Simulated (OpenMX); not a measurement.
# Sn (I4_1/amd) in OpenMX: notebook

One crystal, Sn, is run at these levels: PBE; tasks: single point.

All numbers are computed with OpenMX 3.8.5; they aren't measurements. Logs are shortened: lines on timing, memory, paths and dates and some standing lists are left out, and cuts for length are marked.

**1. Starting point**

The structure is tetragonal, space group I4_1/amd (No. 141). Conventional cell: a = 4.390 Å, b = 4.390 Å, c = 6.467 Å, α = 90.00°, β = 90.00°, γ = 90.00°. Sn (site symmetry -4m2) has 4 Sn at 2.73 Å as nearest neighbours.

**2. Single point, PBE**

Sn.dat reads:

```
System.CurrrentDirectory             ./
System.Name                          Sn
DATA.PATH                            ./DFT_DATA13
level.of.stdout                      1
level.of.fileout                     0
Species.Number                       1
<Definition.of.Atomic.Species
  Sn  Sn7.0-s3p2d2           Sn_PBE13
Definition.of.Atomic.Species>

Atoms.Number                         2
Atoms.SpeciesAndCoordinates.Unit     FRAC
<Atoms.SpeciesAndCoordinates
    1  Sn    0.7500000000    0.7500000000    0.7500000000   7.000  7.000
    2  Sn    0.5000000000    0.5000000000    0.5000000000   7.000  7.000
Atoms.SpeciesAndCoordinates>

Atoms.UnitVectors.Unit               Ang
<Atoms.UnitVectors
     0.0000000000    3.1040090880    3.2333428000
     3.1040090880    0.0000000000    3.2333428000
     3.1040090880    3.1040090880    0.0000000000
Atoms.UnitVectors>

scf.XcType                           GGA-PBE
scf.SpinPolarization                 off
scf.ElectronicTemperature            580.226
scf.energycutoff                     500.0
scf.maxIter                          100
scf.EigenvalueSolver                 band
scf.Kgrid                            5 5 5
scf.Mixing.Type                      rmm-diisk
scf.Init.Mixing.Weight               0.05
scf.Min.Mixing.Weight                0.001
scf.Max.Mixing.Weight                0.3
scf.Mixing.History                   25
scf.Mixing.StartPulay                8
scf.criterion                        1.0e-8
scf.stress.tensor                    on
MD.Type                              nomd
```

Potentials or basis: OpenMX 2013 PBE set, Sn7.0-s3p2d2, grid cutoff 500 Ry.

Launch:

```
$ openmx Sn.dat -nt 1 > Sn.std
```

Sn.out:

```text
Required cutoff energy (Ryd) for 3D-grids = 500.0000
      Used cutoff energy (Ryd) for 3D-grids = 503.0475, 503.0475, 503.0475
  Num. of grids of a-, b-, and c-axes = 49, 49, 49

  Num.Grid1.    49
  Num.Grid2.    49
  Num.Grid3.    49

  Cell_Volume =    420.459551124630 (Bohr^3)
  GridVol     =      0.003573847216 (Bohr^3)
  Cell vectors (bohr) of the grid cell (gtv)
    gtv_a =  0.000000000000,  0.119708706987,  0.124696569778
    gtv_b =  0.119708706987,  0.000000000000,  0.124696569778
    gtv_c =  0.119708706987,  0.119708706987,  0.000000000000
    |gtv_a| =  0.172856614114
    |gtv_b| =  0.172856614114
    |gtv_c| =  0.169293676956

***********************************************************

***********************************************************
                  SCF history at MD= 1
***********************************************************

   SCF=   1  NormRD=  1.000000000000  Uele= -20.978638456127
   SCF=   2  NormRD=  0.913358109823  Uele= -20.941039628205
   SCF=   3  NormRD=  0.504959974594  Uele= -20.777860605307
   SCF=   4  NormRD=  0.296093726894  Uele= -20.728074676262
   SCF=   5  NormRD=  0.205034164643  Uele= -20.722060105492
   SCF=   6  NormRD=  0.143291373812  Uele= -20.718398181207
   SCF=   7  NormRD=  0.100034389484  Uele= -20.715407765592
   SCF=   8  NormRD=  0.069886787248  Uele= -20.713065750829
   SCF=   9  NormRD=  0.001881185949  Uele= -20.705919701527
   SCF=  10  NormRD=  0.001224177821  Uele= -20.705118643748
   SCF=  11  NormRD=  0.000232402919  Uele= -20.704907264077
   SCF=  12  NormRD=  0.000042225575  Uele= -20.704912738720
   SCF=  13  NormRD=  0.000013760906  Uele= -20.704898534604
   SCF=  14  NormRD=  0.000001678200  Uele= -20.704897026887
   SCF=  15  NormRD=  0.000000463779  Uele= -20.704896905886
   SCF=  16  NormRD=  0.000000226703  Uele= -20.704896878169
   SCF=  17  NormRD=  0.000000053137  Uele= -20.704896856501
   SCF=  18  NormRD=  0.000000006284  Uele= -20.704896850918

***********************************************************
        Total energy (Hartree) at MD = 1
***********************************************************

  Uele.        -20.704896850918

  Ukin.        101.946279060718
  UH0.       -1070.269101360585
  UH1.           0.005699236840
  Una.         -75.862490282978
  Unl.         -23.185697817122
  Uxc0.        -12.694176328069
  Uxc1.        -12.694176328069
  Ucore.       950.686786185267
  Uhub.          0.000000000000
  Ucs.           0.000000000000
  Uzs.           0.000000000000
  Uzo.           0.000000000000
  Uef.           0.000000000000
  UvdW           0.000000000000
  Utot.       -142.066877633998

  Note:
[... 19 lines left out ...]
  (see also PRB 72, 045121(2005) for the energy contributions)

  Chemical potential (Hartree)      -0.153815407070

***********************************************************
           Eigenvalues (Hartree) of SCF KS-eq.
***********************************************************

   Chemical Potential (Hatree) =  -0.15381540707035
   Number of States            =  27.99999999999999
   Eigenvalues
              Up-spin           Down-spin

   kloop=0
   k1=  -0.40000 k2=  -0.40000 k3=  -0.40000

    1   -0.91955629067394  -0.91955629067394
    2   -0.91872515620795  -0.91872515620795
    3   -0.91616165370435  -0.91616165370435
    4   -0.91182260205584  -0.91182260205584
    5   -0.91172985188038  -0.91172985188038
    6   -0.90214147505214  -0.90214147505214
[... 13 lines left out ...]
   20    0.14286141804833   0.14286141804833
   21    0.18804548254065   0.18804548254065
   [... 17 higher levels ...]

   kloop=1
   k1=  -0.40000 k2=  -0.40000 k3=  -0.20000

    1   -0.92005524777485  -0.92005524777485
    2   -0.91972338318522  -0.91972338318522
    3   -0.91630445200953  -0.91630445200953
    4   -0.91098328583628  -0.91098328583628
    5   -0.90886052888699  -0.90886052888699
    6   -0.90683585196842  -0.90683585196842
[... 13 lines left out ...]
   20    0.16126339622354   0.16126339622354
   21    0.19874176919604   0.19874176919604
   [... 17 higher levels ...]

   [... 60 further k-points ...]

   kloop=62
   k1=   0.00000 k2=  -0.00000 k3=   0.00000

    1   -0.91785637064904  -0.91785637064904
    2   -0.91781673814171  -0.91781673814171
    3   -0.91693254807379  -0.91693254807379
    4   -0.91506352841946  -0.91506352841946
    5   -0.91468750660440  -0.91468750660440
    6   -0.90037579716702  -0.90037579716702
[... 13 lines left out ...]
   20    0.13526166888361   0.13526166888361
   21    0.16262313150438   0.16262313150438
   [... 17 higher levels ...]

***********************************************************
                   Mulliken populations
***********************************************************

  Total spin moment (muB)   0.000000000

                    Up spin      Down spin     Sum           Diff
      1   Sn      7.000001951  7.000001951  14.000003901   0.000000000
      2   Sn      6.999998049  6.999998049  13.999996099   0.000000000

 Sum of MulP: up   =    14.00000 down          =    14.00000
              total=    28.00000 ideal(neutral)=    28.00000

  Decomposed Mulliken populations

    1   Sn          Up spin      Down spin     Sum           Diff
            multiple
  s           0    0.785801030  0.785801030   1.571602060   0.000000000
   sum over m      0.785801030  0.785801030   1.571602060   0.000000000
  s           1    0.034868870  0.034868870   0.069737741   0.000000000
   sum over m      0.034868870  0.034868870   0.069737741   0.000000000
  s           2    0.006818883  0.006818883   0.013637767   0.000000000
   sum over m      0.006818883  0.006818883   0.013637767   0.000000000
   sum over m+mul  0.827488784  0.827488784   1.654977568   0.000000000
  px          0    0.347181387  0.347181387   0.694362774   0.000000000
  py          0    0.347181848  0.347181848   0.694363696   0.000000000
  pz          0    0.350446202  0.350446202   0.700892404   0.000000000
   sum over m      1.044809437  1.044809437   2.089618873   0.000000000
  px          1   -0.008248664 -0.008248664  -0.016497328   0.000000000
  py          1   -0.008248616 -0.008248616  -0.016497233   0.000000000
  pz          1   -0.008860073 -0.008860073  -0.017720145   0.000000000
   sum over m     -0.025357353 -0.025357353  -0.050714706   0.000000000
   sum over m+mul  1.019452084  1.019452084   2.038904167   0.000000000
  d3z^2-r^2   0    1.001649893  1.001649893   2.003299785   0.000000000
  dx^2-y^2    0    1.001606702  1.001606702   2.003213403   0.000000000
  dxy         0    0.999774564  0.999774564   1.999549128   0.000000000
  dxz         0    0.999593929  0.999593929   1.999187859   0.000000000
  dyz         0    0.999593925  0.999593925   1.999187850   0.000000000
   sum over m      5.002219012  5.002219012  10.004438025   0.000000000
  d3z^2-r^2   1    0.029841536  0.029841536   0.059683073   0.000000000
  dx^2-y^2    1    0.027714887  0.027714887   0.055429773   0.000000000
  dxy         1    0.032293313  0.032293313   0.064586625   0.000000000
  dxz         1    0.030496158  0.030496158   0.060992317   0.000000000
  dyz         1    0.030496177  0.030496177   0.060992354   0.000000000
   sum over m      0.150842071  0.150842071   0.301684142   0.000000000
   sum over m+mul  5.153061083  5.153061083  10.306122167   0.000000000

    2   Sn          Up spin      Down spin     Sum           Diff
            multiple
  s           0    0.785814528  0.785814528   1.571629057   0.000000000
   sum over m      0.785814528  0.785814528   1.571629057   0.000000000
  s           1    0.034865441  0.034865441   0.069730881   0.000000000
   sum over m      0.034865441  0.034865441   0.069730881   0.000000000
  s           2    0.006818452  0.006818452   0.013636905   0.000000000
   sum over m      0.006818452  0.006818452   0.013636905   0.000000000
   sum over m+mul  0.827498421  0.827498421   1.654996843   0.000000000
  px          0    0.347175713  0.347175713   0.694351426   0.000000000
  py          0    0.347176174  0.347176174   0.694352348   0.000000000
  pz          0    0.350440742  0.350440742   0.700881483   0.000000000
   sum over m      1.044792629  1.044792629   2.089585257   0.000000000
  px          1   -0.008247583 -0.008247583  -0.016495166   0.000000000
  py          1   -0.008247535 -0.008247535  -0.016495071   0.000000000
  pz          1   -0.008859364 -0.008859364  -0.017718729   0.000000000
   sum over m     -0.025354483 -0.025354483  -0.050708965   0.000000000
   sum over m+mul  1.019438146  1.019438146   2.038876292   0.000000000
  d3z^2-r^2   0    1.001649492  1.001649492   2.003298985   0.000000000
  dx^2-y^2    0    1.001606307  1.001606307   2.003212615   0.000000000
  dxy         0    0.999774663  0.999774663   1.999549327   0.000000000
  dxz         0    0.999594084  0.999594084   1.999188168   0.000000000
  dyz         0    0.999594080  0.999594080   1.999188159   0.000000000
   sum over m      5.002218627  5.002218627  10.004437253   0.000000000
  d3z^2-r^2   1    0.029841793  0.029841793   0.059683587   0.000000000
  dx^2-y^2    1    0.027715309  0.027715309   0.055430618   0.000000000
  dxy         1    0.032293485  0.032293485   0.064586970   0.000000000
  dxz         1    0.030496125  0.030496125   0.060992249   0.000000000
  dyz         1    0.030496143  0.030496143   0.060992287   0.000000000
   sum over m      0.150842855  0.150842855   0.301685710   0.000000000
   sum over m+mul  5.153061482  5.153061482  10.306122963   0.000000000

***********************************************************
       xyz-coordinates (Ang) and forces (Hartree/Bohr)
***********************************************************

<coordinates.forces
  2
    1    Sn     4.65601   4.65601   4.85001   0.000263127423  0.000263062335  0.000224928596
    2    Sn     3.10401   3.10401   3.23334  -0.000269181795 -0.000269116737 -0.000232236266
coordinates.forces>

***********************************************************
       Fractional coordinates of the final structure
***********************************************************

     1     Sn     0.75000000000000   0.75000000000000   0.75000000000000
     2     Sn     0.50000000000000   0.50000000000000   0.50000000000000
```

Wall time 44 s (1 thread of Arm Neoverse V2, shared host); peak memory 0.7 GiB.

What came out:

| Quantity | Value |
| --- | --- |
| Free energy | -3865.8448 eV |
| Pressure | 7.5 GPa |
| Largest force | 0.023 eV/Å |
| Band gap on the k mesh | none (metal or under the smearing width) |

Forces on the atoms (eV/Å):
```
Sn   0.014  0.014  0.012
Sn  -0.014 -0.014 -0.012
```

Caveat: the basis has few d functions beyond the semicore shells, which can make volumes several per cent too large; the basis of atomic orbitals isn't converged, which shifts pressures, moduli and gaps.

**3. Single point, PBE**

This run uses another cell than the first one, of 32.46 Å³/atom, 1.042 times its volume.

Sn.dat, as its differences from that of step 2:

```diff
@@ -19,5 +19,5 @@
 <Atoms.UnitVectors
-     0.0000000000    3.1040090880    3.2333428000
-     3.1040090880    0.0000000000    3.2333428000
-     3.1040090880    3.1040090880    0.0000000000
+     0.0000000000    3.1686759440    3.2333428000
+     3.1686759440    0.0000000000    3.2333428000
+     3.1686759440    3.1686759440    0.0000000000
 Atoms.UnitVectors>
```

Potentials or basis: OpenMX 2013 PBE set, Sn7.0-s3p2d2, grid cutoff 500 Ry.

Launch:

```
$ openmx Sn.dat -nt 1 > Sn.std
```

Run time: 41 s. Hardware: 1 thread of Arm Neoverse V2, shared host; peak memory 0.72 GiB.

It converged, with:

| Property | Result |
| --- | --- |
| Free energy | -3865.9480 eV |
| Pressure | 4.7 GPa |
| Largest force | 0.023 eV/Å |
| Band gap on the k mesh | none (metal or under the smearing width) |

Forces on the atoms (eV/Å):
```
Sn   0.013  0.013  0.013
Sn  -0.013 -0.013 -0.013
```

Levels at points of the mesh, in eV from the Fermi level:
| k point | band 10 | band 11 | band 12 | band 13 | band 14 | band 15 | band 16 | band 17 | band 18 | band 19 |
| --- | --- | --- | --- | --- | --- | --- | --- | --- | --- | --- |
| (0.00, 0.00, 0.00) | -20.36 | -10.50 | 0.40 | 0.51 | 0.65 | 0.65 | 2.63 | 2.63 | 2.72 | 3.87 |

Caveat: the basis has few d functions beyond the semicore shells, which can make volumes several per cent too large; the basis of atomic orbitals isn't converged, which shifts pressures, moduli and gaps.

**4. Single point, PBE**

This run uses another cell than the first one, of 33.80 Å³/atom, 1.085 times its volume.

Sn.dat, as its differences from that of step 3:

```diff
@@ -19,5 +19,5 @@
 <Atoms.UnitVectors
-     0.0000000000    3.1686759440    3.2333428000
-     3.1686759440    0.0000000000    3.2333428000
-     3.1686759440    3.1686759440    0.0000000000
+     0.0000000000    3.2333428000    3.2333428000
+     3.2333428000    0.0000000000    3.2333428000
+     3.2333428000    3.2333428000    0.0000000000
 Atoms.UnitVectors>
```

Potentials or basis: OpenMX 2013 PBE set, Sn7.0-s3p2d2, grid cutoff 500 Ry.

Launch:

```
$ openmx Sn.dat -nt 1 > Sn.std
```

Sn.out:

```text
Required cutoff energy (Ryd) for 3D-grids = 500.0000
      Used cutoff energy (Ryd) for 3D-grids = 495.6782, 495.6782, 495.6782
  Num. of grids of a-, b-, and c-axes = 50, 50, 50

  Num.Grid1.    50
  Num.Grid2.    50
  Num.Grid3.    50

  Cell_Volume =    456.227811550162 (Bohr^3)
  GridVol     =      0.003649822492 (Bohr^3)
  Cell vectors (bohr) of the grid cell (gtv)
    gtv_a =  0.000000000000,  0.122202638383,  0.122202638383
    gtv_b =  0.122202638383,  0.000000000000,  0.122202638383
    gtv_c =  0.122202638383,  0.122202638383,  0.000000000000
    |gtv_a| =  0.172820628559
    |gtv_b| =  0.172820628559
    |gtv_c| =  0.172820628559

***********************************************************

***********************************************************
                  SCF history at MD= 1
***********************************************************

   SCF=   1  NormRD=  1.000000000000  Uele= -20.851150238899
   SCF=   2  NormRD=  0.521212558287  Uele= -20.844469198208
   SCF=   3  NormRD=  0.478170863190  Uele= -20.838632271984
   SCF=   4  NormRD=  0.315035240751  Uele= -20.818446794511
[... 196 lines left out ...]

    2   Sn          Up spin      Down spin     Sum           Diff
            multiple
  s           0    0.783611471  0.783611471   1.567222943   0.000000000
   sum over m      0.783611471  0.783611471   1.567222943   0.000000000
  s           1    0.036213045  0.036213045   0.072426090   0.000000000
   sum over m      0.036213045  0.036213045   0.072426090   0.000000000
  s           2    0.003681319  0.003681319   0.007362638   0.000000000
   sum over m      0.003681319  0.003681319   0.007362638   0.000000000
   sum over m+mul  0.823505836  0.823505836   1.647011671   0.000000000
  px          0    0.352588078  0.352588078   0.705176155   0.000000000
  py          0    0.352588534  0.352588534   0.705177068   0.000000000
  pz          0    0.352588178  0.352588178   0.705176356   0.000000000
   sum over m      1.057764790  1.057764790   2.115529580   0.000000000
  px          1   -0.008853704 -0.008853704  -0.017707409   0.000000000
  py          1   -0.008853656 -0.008853656  -0.017707311   0.000000000
  pz          1   -0.008853697 -0.008853697  -0.017707393   0.000000000
   sum over m     -0.026561057 -0.026561057  -0.053122113   0.000000000
   sum over m+mul  1.031203733  1.031203733   2.062407466   0.000000000
  d3z^2-r^2   0    1.000867728  1.000867728   2.001735455   0.000000000
  dx^2-y^2    0    1.000867726  1.000867726   2.001735453   0.000000000
  dxy         0    0.999366090  0.999366090   1.998732181   0.000000000
  dxz         0    0.999366090  0.999366090   1.998732181   0.000000000
  dyz         0    0.999366088  0.999366088   1.998732175   0.000000000
   sum over m      4.999833722  4.999833722   9.999667444   0.000000000
  d3z^2-r^2   1    0.024708246  0.024708246   0.049416491   0.000000000
  dx^2-y^2    1    0.024708328  0.024708328   0.049416656   0.000000000
  dxy         1    0.032010831  0.032010831   0.064021663   0.000000000
  dxz         1    0.032010847  0.032010847   0.064021694   0.000000000
  dyz         1    0.032010891  0.032010891   0.064021782   0.000000000
   sum over m      0.145449142  0.145449142   0.290898285   0.000000000
   sum over m+mul  5.145282865  5.145282865  10.290565729   0.000000000

***********************************************************
       xyz-coordinates (Ang) and forces (Hartree/Bohr)
***********************************************************

<coordinates.forces
  2
    1    Sn     4.85001   4.85001   4.85001   0.000251357236  0.000251400595  0.000251300642
    2    Sn     3.23334   3.23334   3.23334  -0.000251509467 -0.000251553122 -0.000251452806
coordinates.forces>

***********************************************************
       Fractional coordinates of the final structure
***********************************************************

     1     Sn     0.75000000000000   0.75000000000000   0.75000000000000
     2     Sn     0.50000000000000   0.50000000000000   0.50000000000000
```

It took 40 s on 1 thread of Arm Neoverse V2, shared host; peak memory 0.69 GiB.

Results:

* Free energy: -3866.0092 eV
* Pressure: 2.7 GPa
* Band gap on the k mesh: none (metal or under the smearing width)

Levels at points of the mesh, in eV from the Fermi level:
```
           k point  band 10  band 11  band 12  band 13  band 14  band 15  band 16  band 17  band 18  band 19
(0.00, 0.00, 0.00)   -20.48   -10.27     0.03     0.54     0.54     0.55     2.61     2.61     2.62     3.58
```

Caveat: the basis has few d functions beyond the semicore shells, which can make volumes several per cent too large; the basis of atomic orbitals isn't converged, which shifts pressures, moduli and gaps.

**5. The runs side by side**

```tsv
cell	gap on the mesh (eV)	pressure (GPa)	largest force (eV/Å)
I4_1/amd, 31.15 Å³/atom	none	7.5	0.02
I4_1/amd, 32.46 Å³/atom	none	4.7	0.02
Fd-3m, 33.8 Å³/atom	none	2.7	-
```

Alike in all rows: task single point; level PBE; potentials or basis OpenMX 2013 PBE set, Sn7.0-s3p2d2, grid cutoff 500 Ry; no spin polarisation; k mesh 5 × 5 × 5; smearing fermi-dirac 0.05 eV.

Caveats: the basis has few d functions beyond the semicore shells, which can make volumes several per cent too large; the basis of atomic orbitals isn't converged, which shifts pressures, moduli and gaps.

Absolute energies hang on the potentials; compare differences alone.
